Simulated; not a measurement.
All numbers below come from DFT PBE, scalar-relativistic, plane waves, PAW. Settings: cutoff 420 eV, Γ-centred meshes spaced at most about 0.3 Å⁻¹, and about 0.25 Å⁻¹ or finer for metals (2π included), Gaussian smearing. Spin is collinear.

Each guess is relaxed in cell and atoms at zero pressure, on a coarse mesh first where it starts far from rest and then on a converged one. The steps can't lower the symmetry of the start, but it can rise. Energies are static (0 K, no zero-point motion).

This guess for AlFe (collinear spin from parallel moments) isn't its lowest structure:

```cif
data_structure
_symmetry_space_group_name_H-M 'P 1'
_symmetry_Int_Tables_number 1
_cell_length_a 3.9418
_cell_length_b 3.9418
_cell_length_c 4.3245
_cell_angle_alpha 90.000
_cell_angle_beta 90.000
_cell_angle_gamma 107.683
_cell_volume 64.02
loop_
_atom_site_label
_atom_site_type_symbol
_atom_site_fract_x
_atom_site_fract_y
_atom_site_fract_z
_atom_site_occupancy
Al1 Al 0.50000 0.50000 0.25000 1
Al2 Al 0.50000 0.50000 0.75000 1
Fe1 Fe 0.00000 0.50000 0.00000 1
Fe2 Fe 0.50000 0.00000 0.50000 1
```

Problem. Where does the relaxation end?

Solution. Cccm at 16.0 Å³/atom → Cccm at 13.5 Å³/atom. Conventional cell: a = 2.595 Å, b = 8.133 Å, c = 5.119 Å. Al is surrounded by 4 Fe at 2.49 Å, 4 Al at 2.56–2.60 Å and 4 Fe at 3.09 Å; Fe is surrounded by 4 Al at 2.49 Å, 2 Fe at 2.60 Å, 4 Fe at 2.87 Å and 4 Al at 3.09 Å.

```
Al Fe
1.0
     1.29775   -4.06641    0.00000
     1.29775    4.06641    0.00000
     0.00000    0.00000    5.11944
Al Fe
2 2
Direct
  0.50000 0.50000 0.75000
  0.50000 0.50000 0.25000
  0.00000 0.50000 0.50000
  0.50000 0.00000 0.00000
```

Problem. How far does this end lie above the lowest form of AlFe relaxed in the same way, and what is that form?

Solution. It lies 0.35 eV/atom above the lowest of the 5 forms computed, a structure that the Crystallography Open Database (COD) lists, of the caesium chloride type. Space group Pm-3m (No. 221), cubic, a = 2.875 Å. Around Al lie 8 Fe at 2.49 Å and 6 Al at 2.87 Å; Fe has 8 Al at 2.49 Å and 6 Fe at 2.87 Å. That form has 11.9 Å³/atom and no gap on its mesh, nor has the guess's end. Counting all near atoms (those within 1.25 times the shortest distance at each site; a plus sign parts nearer from farther groups), the guess's end has Al 8+4, Fe 6+8 and the lowest form has Al 8+6, Fe 8+6.

Another magnetic order may lie lower. Some candidate types were left out of the draw beforehand, so a known form may be missing.
